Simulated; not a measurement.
Computed with DFT PBE, scalar-relativistic, plane waves, PAW.

Levels along Γ–M–K–Γ–A–L–H–A | L–M | H–K, in eV from the Fermi level, sorted by energy at each point. Points in fractions of the primitive reciprocal vectors: Γ (0.000 0.000 0.000), M (0.500 0.000 0.000), K (0.333 0.333 0.000), A (0.000 0.000 0.500), L (0.500 0.000 0.500), H (0.333 0.333 0.500).
```
point  k (1/Å, with 2π)  band 24  band 25  band 26  band 27  band 28  band 29  band 30
    Γ             0.000    -0.28    -0.16    -0.08    -0.08     3.89     6.51    11.49
    -             0.141    -0.68    -0.21    -0.12     0.39     4.06     6.54    10.86
    -             0.282    -0.90    -0.28    -0.21     0.98     4.51     6.62     9.77
    -             0.423    -1.11    -0.40    -0.34     1.64     5.09     6.75     8.70
    -             0.565    -1.36    -0.57    -0.50     2.36     5.68     6.91     7.76
    -             0.706    -1.59    -0.76    -0.64     3.10     6.16     6.74     7.23
    -             0.847    -1.75    -0.93    -0.75     3.81     5.99     6.61     7.15
    M             0.988    -1.81    -1.01    -0.79     4.20     5.61     6.88     6.97
    -             1.069    -1.84    -1.03    -0.81     4.25     5.64     6.89     6.99
    -             1.151    -1.89    -1.08    -0.88     4.38     5.73     6.92     7.04
    -             1.232    -1.91    -1.18    -0.97     4.59     5.84     6.96     7.11
    -             1.314    -1.86    -1.29    -1.08     4.85     5.94     6.96     7.20
    -             1.395    -1.77    -1.39    -1.21     5.14     6.00     6.90     7.30
    -             1.477    -1.65    -1.45    -1.34     5.45     5.96     6.80     7.38
    K             1.558    -1.51    -1.51    -1.44     5.75     5.75     6.75     7.41
    -             1.721    -1.85    -1.31    -1.22     4.93     6.27     6.90     7.32
    -             1.884    -2.16    -1.06    -0.93     3.93     6.38     7.25     7.31
    -             2.047    -1.72    -0.76    -0.67     2.93     6.02     7.17     7.79
    -             2.210    -1.25    -0.48    -0.46     2.01     5.39     6.86     8.55
    -             2.373    -0.92    -0.31    -0.26     1.19     4.68     6.66     9.56
    -             2.536    -0.70    -0.21    -0.13     0.48     4.12     6.55    10.72
    Γ             2.699    -0.28    -0.16    -0.08    -0.08     3.89     6.51    11.49
    -             2.777    -0.52    -0.09    -0.09     0.09     3.84     6.57    11.49
    -             2.854    -0.66    -0.11    -0.11     0.41     3.69     6.74    11.48
    -             2.932    -0.62    -0.15    -0.15     0.75     3.47     6.99    11.35
    -             3.009    -0.57    -0.20    -0.20     1.10     3.20     7.33    10.65
    -             3.087    -0.52    -0.25    -0.25     1.47     2.89     7.73     9.96
    -             3.164    -0.45    -0.32    -0.32     1.83     2.55     8.19     9.32
    A             3.242    -0.38    -0.38    -0.38     2.19     2.19     8.72     8.72
    -             3.383    -0.49    -0.42    -0.42     2.32     2.32     8.74     8.74
    -             3.524    -0.73    -0.54    -0.54     2.65     2.65     8.71     8.71
    -             3.665    -0.96    -0.72    -0.72     3.10     3.10     8.44     8.44
    -             3.806    -1.07    -0.91    -0.91     3.59     3.59     7.86     7.86
    -             3.947    -1.10    -1.09    -1.09     4.08     4.08     7.22     7.22
    -             4.089    -1.23    -1.08    -1.08     4.52     4.52     6.69     6.69
    L             4.230    -1.27    -1.08    -1.08     4.72     4.72     6.46     6.46
    -             4.311    -1.33    -1.06    -1.06     4.78     4.78     6.46     6.46
    -             4.393    -1.47    -1.03    -1.03     4.94     4.94     6.49     6.49
    -             4.474    -1.65    -1.00    -1.00     5.18     5.18     6.52     6.52
    -             4.556    -1.85    -0.99    -0.99     5.49     5.49     6.58     6.58
    -             4.637    -2.02    -0.98    -0.98     5.84     5.84     6.65     6.65
    -             4.719    -2.14    -0.97    -0.97     6.17     6.17     6.76     6.76
    H             4.800    -2.18    -0.97    -0.97     6.36     6.36     6.93     6.93
    -             4.963    -2.04    -0.98    -0.98     5.68     5.68     7.00     7.00
    -             5.126    -1.70    -1.00    -1.00     4.82     4.82     7.34     7.34
    -             5.289    -1.31    -1.01    -1.01     4.04     4.04     7.80     7.80
    -             5.452    -1.01    -0.88    -0.88     3.36     3.36     8.32     8.32
    -             5.615    -0.80    -0.61    -0.61     2.79     2.79     8.68     8.68
    -             5.778    -0.52    -0.44    -0.44     2.37     2.37     8.74     8.74
    A             5.941    -0.38    -0.38    -0.38     2.19     2.19     8.72     8.72
    L             5.941    -1.27    -1.08    -1.08     4.72     4.72     6.46     6.46
    -             6.018    -1.25    -1.16    -0.96     4.54     4.94     6.46     6.49
    -             6.096    -1.46    -1.06    -0.89     4.39     5.15     6.50     6.56
    -             6.173    -1.60    -0.96    -0.88     4.29     5.33     6.58     6.65
    -             6.251    -1.69    -0.91    -0.89     4.24     5.46     6.68     6.75
    -             6.329    -1.75    -0.95    -0.83     4.21     5.55     6.78     6.86
    -             6.406    -1.79    -0.99    -0.80     4.20     5.59     6.85     6.94
    M             6.484    -1.81    -1.01    -0.79     4.20     5.61     6.88     6.97
    H             6.484    -2.18    -0.97    -0.97     6.36     6.36     6.93     6.93
    -             6.561    -2.01    -0.99    -0.99     6.27     6.27     6.88     7.00
    -             6.639    -1.85    -1.07    -1.07     6.12     6.12     6.83     7.07
    -             6.716    -1.71    -1.17    -1.17     5.98     5.98     6.80     7.16
    -             6.794    -1.60    -1.29    -1.29     5.88     5.88     6.78     7.25
    -             6.871    -1.51    -1.41    -1.41     5.81     5.81     6.76     7.33
    -             6.949    -1.49    -1.49    -1.45     5.77     5.77     6.76     7.39
    K             7.026    -1.51    -1.51    -1.44     5.75     5.75     6.75     7.41
```

The cell has space group P6_3mc, 4 atoms and 52 electrons in the valence of the PAW potentials, and holds 2 elements, among them Cd; it is relaxed at this level.

Cutoff 420 eV, k mesh 12×12×8. No spin polarisation.

Which material gives these bands?

CdO, conventional cell a = 3.672 Å, b = 3.672 Å, c = 5.789 Å, α = 90.00°, β = 90.00°, γ = 120.00°. Other compounds weren't ruled out.

It was relaxed from a Materials Project cell.

Wall times with 4 atoms in the input, where recorded: PBE single point, 93 s; PBE cell relaxation, 98 s. They ran on one thread of Arm Neoverse V1. Launch command: `dft run input.yaml --threads 1 --pin off --max-ram 2560MiB --backend cpu --events-out ev --progress --plain --runs-dir out`. The times give a sense of scale, and aren't a controlled comparison. The hosts were shared with other jobs. The program was a development build.
